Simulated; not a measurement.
# InP: a single-point run

The task is a single-point run on InP. The structure is shown as the input types it.

The COD entry's cell or inner coordinates are ideal or old and differ from later refinements, so a difference from it is no clean test against experiment.

Method: density functional or hybrid calculation with the settings of its input, plane waves (as first typed).

5 further runs of the same task are left out: 2 for a known fault of the program, 3 that didn't finish.

## Step 1: Starting point

Symmetry: F-43m, No. 216, cubic system. The conventional cell has a = 5.908 Å, b = 5.908 Å, c = 5.908 Å, α = 90.00°, β = 90.00°, γ = 90.00°. In (site symmetry -43m) is surrounded by 4 P at 2.56 Å. P (site symmetry -43m) is surrounded by 4 In at 2.56 Å.

Structure file:

```
In P
1.0
     0.00000    2.95381    2.95381
     2.95381    0.00000    2.95381
     2.95381    2.95381    0.00000
In P
1 1
Direct
  0.00000 0.00000 0.00000
  0.25000 0.25000 0.25000
```

## Step 2: Running it

File input.yaml:

```yaml
crystal:
  lattice:
    - [0.0, 2.9538133802, 2.9538133802]
    - [2.9538133802, 0.0, 2.9538133802]
    - [2.9538133802, 2.9538133802, 0.0]
  atoms:
    - { symbol: In, position: [0.0, 0.0, 0.0] }
    - { symbol: P, position: [0.25, 0.25, 0.25] }
kpoints:
  mp_grid: { grid: [0, 4, 4] }
hamiltonian:
  xc: hse06
scf:
  occupations: { method: fixed }
  n_extra_bands: 4
output:
  forces: true
  stress: true
  eigenvalues: true
```

Launch:

```bash
$ dft run input.yaml --threads 4 --pin off --max-ram 3686MiB --backend cpu --events-out ev --progress --plain --runs-dir out
```

**Question.** How will this run end, and is anything wrong with its input?

Nothing was computed: the input was turned down at the start. The line that matters: «invalid value for `kpoints.mp_grid.grid`: each dimension must be in 1..=255»

The suspect setting: kpoints.mp_grid.grid is [0, 4, 4]. The k-point mesh is ill-defined.

Fix: set kpoints.mp_grid.grid to [4, 4, 4].
